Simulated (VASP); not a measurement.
# RPA pressure from two volumes: loose self-consistency before the correlation step

Each of these inputs has this fault, where another one for the same material works. The last column compares the two results.

| Material | What happens |
|---|---|
| CaO, Fm-3m (no. 225) | RPA pressure 8.75 in place of -0.92 GPa |
| PbSe, Fm-3m (no. 225) | RPA pressure -22.90 in place of -3.46 GPa |
| LiF, Fm-3m (no. 225) | RPA pressure 0.74 in place of 0.22 GPa |
| BN, F-43m (no. 216) | little changes: RPA pressure within 0.3 GPa |
| C, Fd-3m (no. 227) | little changes: RPA pressure within 0.3 GPa |
| AlN, F-43m (no. 216) | little changes: RPA pressure within 0.3 GPa |
| BAs, F-43m (no. 216) | little changes: RPA pressure within 0.3 GPa |

The input for CaO that works:

INCAR.step1:
```
ISMEAR = 0
SIGMA = 0.05
EDIFF = 1E-8
PREC = Accurate
LASPH = True
LREAL = False
LCHARG = False
ENCUT = 500
GGA = PE
LWAVE = True
ALGO = Normal
KPAR = 4
```

INCAR.step2:
```
ISMEAR = 0
SIGMA = 0.05
EDIFF = 1E-8
PREC = Accurate
LASPH = True
LREAL = False
LCHARG = False
ENCUT = 500
GGA = PE
ALGO = Eigenval
NELM = 1
LWAVE = False
PRECFOCK = Normal
LHFCALC = True
AEXX = 1.0
ALDAC = 0.0
AGGAC = 0.0
HFRCUT = -1
KPAR = 4
```

INCAR.step3:
```
ISMEAR = 0
SIGMA = 0.05
EDIFF = 1E-8
PREC = Accurate
LASPH = True
LREAL = False
LCHARG = False
ENCUT = 500
GGA = PE
ALGO = ACFDT
NOMEGA = 12
LWAVE = False
PRECFOCK = Normal
ESF_SPLINES = True
```

KPOINTS.step1:
```
Automatic mesh
0
Gamma
  6 6 6
  0 0 0
```

KPOINTS.step3:
```
Automatic mesh
0
Gamma
  2 2 2
  0 0 0
```

POSCAR.step1:
```
CaO
1.0
    0.0000000000      2.3792756956      2.3792756956
    2.3792756956      0.0000000000      2.3792756956
    2.3792756956      2.3792756956      0.0000000000
Ca O
1 1
Direct
    0.0000000000      0.0000000000      0.0000000000
    0.5000000000      0.5000000000      0.5000000000
```

POSCAR.step4:
```
CaO
1.0
    0.0000000000      2.4273548249      2.4273548249
    2.4273548249      0.0000000000      2.4273548249
    2.4273548249      2.4273548249      0.0000000000
Ca O
1 1
Direct
    0.0000000000      0.0000000000      0.0000000000
    0.5000000000      0.5000000000      0.5000000000
```

Commands (each step's output is kept before the next begins):
```
cat potpaw_PBE.64/Ca_sv_GW/POTCAR potpaw_PBE.64/O_GW/POTCAR > POTCAR
cp INCAR.step1 INCAR
cp KPOINTS.step1 KPOINTS
cp POSCAR.step1 POSCAR
mpirun -np 4 vasp_std > vasp.out
cp INCAR.step2 INCAR
mpirun -np 4 vasp_std > vasp.out
rm WAVECAR CHG
cp INCAR.step3 INCAR
cp KPOINTS.step3 KPOINTS
mpirun -np 4 vasp_std > vasp.out
rm WAVECAR CHG
cp INCAR.step1 INCAR
cp KPOINTS.step1 KPOINTS
cp POSCAR.step4 POSCAR
mpirun -np 4 vasp_std > vasp.out
cp INCAR.step2 INCAR
mpirun -np 4 vasp_std > vasp.out
rm WAVECAR CHG
cp INCAR.step3 INCAR
cp KPOINTS.step3 KPOINTS
mpirun -np 4 vasp_std > vasp.out
```

Changes against the working input:
```
(all steps)
- EDIFF = 1e-08
+ EDIFF = 0.01
```

The working inputs serve as the yardstick here. Their own meshes and cutoffs needn't be converged.

Run times: 21 timed runs behind this (inputs of 2 atoms) needed 38 s to 4.5 h of wall time each (median 2.8 min), on 4 to 8 MPI ranks of various AMD EPYC and Intel Xeon processors. The hosts were shared, so the times are rough.
